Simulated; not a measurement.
The system is TiNi.

```
CELL_PARAMETERS angstrom
2.79989 0.00000 0.00000
-0.00131 4.17109 0.00000
-0.45186 -0.00906 4.64906
ATOMIC_POSITIONS crystal
Ni 0.02096 0.24946 0.17805
Ni 0.97904 0.75054 0.82195
Ti 0.56461 0.74955 0.28832
Ti 0.43539 0.25045 0.71168
```

The cell is a database's computed one.

Base run:

* Program: an electronic-structure code
* Functional: PBEsol
* Potentials or basis: built-in PAW earlier set
* Cutoff: 920 eV
* Density cutoff: 3680 eV
* k mesh: 10 × 7 × 6
* Occupations: fermi-dirac, width 0.05 eV
* Spin: collinear spin, ferromagnetic start
* Starting moments: [1.0, 1.0, 1.0, 1.0] μB

Its results: band gap on the k mesh none (metal or under the smearing width); pressure -6.5 GPa; net moment 0.00 μB per cell; largest force 0.257 eV/Å.

Problem. The run is repeated on the same cell with these changes: potentials or basis from built-in PAW earlier set to JTH PAW; cutoff from 920 eV to 2400 eV; density cutoff from 3680 eV to 9600 eV. What comes out?

Solution. Band gap on the k mesh none (metal or under the smearing width); pressure -5.9 GPa; net moment 0.00 μB per cell; largest force 0.241 eV/Å.

Caveats: the PAW data sets come from PBE, with cores solved anew for the run's functional, which leaves a small shift of forces and pressure (some runs).

Not every run made on this cell is shown here.

Of two timed runs behind this (PBEsol band structure; inputs of 4 atoms), the shorter took 53 s of wall time and the longer 3.5 min, on 2 threads of AMD EPYC 9R45 (Zen 5). Launch command: `dft run input.yaml --threads 2 --pin off --max-ram 5632MiB --backend cpu --events-out ev --progress --plain --runs-dir out`. The hosts were shared, so the times are rough. The program was a development build.
